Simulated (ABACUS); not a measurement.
Crystal: Sr3SnO.

```xyz
5
Lattice="5.1200 0.0000 0.0000 0.0000 5.1200 0.0000 0.0000 0.0000 5.1200" Properties=species:S:1:pos:R:3 pbc="T T T"
Sn    0.0000    0.0000    0.0000
Sr    2.5600    2.5600    0.0000
Sr    2.5600    0.0000    2.5600
Sr    0.0000    2.5600    2.5600
O     2.5600    2.5600    2.5600
```

* Program: ABACUS 3.10.1
* Task: single point
* Functional: PBE
* Potentials or basis: PseudoDojo NC SR 0.4.1 PBE standard
* Cutoff: 1143 eV
* Density cutoff: 4572 eV
* Basis: plane waves
* k mesh: 5 × 5 × 5
* Occupations: fermi-dirac, width 0.05 eV
* Spin: no spin polarisation

On this cell: pressure 1.4 GPa; largest force zero by symmetry; band gap on the k mesh none (metal or under the smearing width).

The same run follows on a disturbed copy (atoms moved at random, drawn with an rms of 0.05 Å):

```
Sn Sr O
1.0
     5.12000    0.00000    0.00000
     0.00000    5.12000    0.00000
     0.00000    0.00000    5.12000
Sn Sr O
1 3 1
Direct
  0.99944 0.00305 0.98282
  0.50811 0.50571 0.99869
  0.50033 0.99340 0.49873
  0.00070 0.49662 0.50116
  0.50395 0.50522 0.50031
```

**Question.** What changes?

**Answer.** The energy (extrapolated to zero smearing) moves by +3.8 meV/atom; pressure 1.5 GPa; largest force 0.274 eV/Å; band gap on the k mesh none (metal or under the smearing width).

Forces on the atoms (eV/Å):
```
Sn   0.046 -0.027  0.203
Sr  -0.102 -0.123 -0.002
Sr  -0.009  0.269 -0.049
Sr   0.096 -0.011 -0.079
O   -0.031 -0.109 -0.073
```

Stress tensor (GPa, compression positive):
```
 1.43 -0.01  0.00
-0.01  1.55 -0.04
 0.00 -0.04  1.44
```

Of two timed runs behind this (PBE single point; inputs of 5 atoms), the shorter needed 16 s of wall time and the longer 71 s, on 4 MPI ranks of Intel Xeon 6975P-C (Granite Rapids). Launch command: `OMP_NUM_THREADS=1 mpirun -np 4 abacus > log`. The hosts were shared with other jobs, which can slow a run.
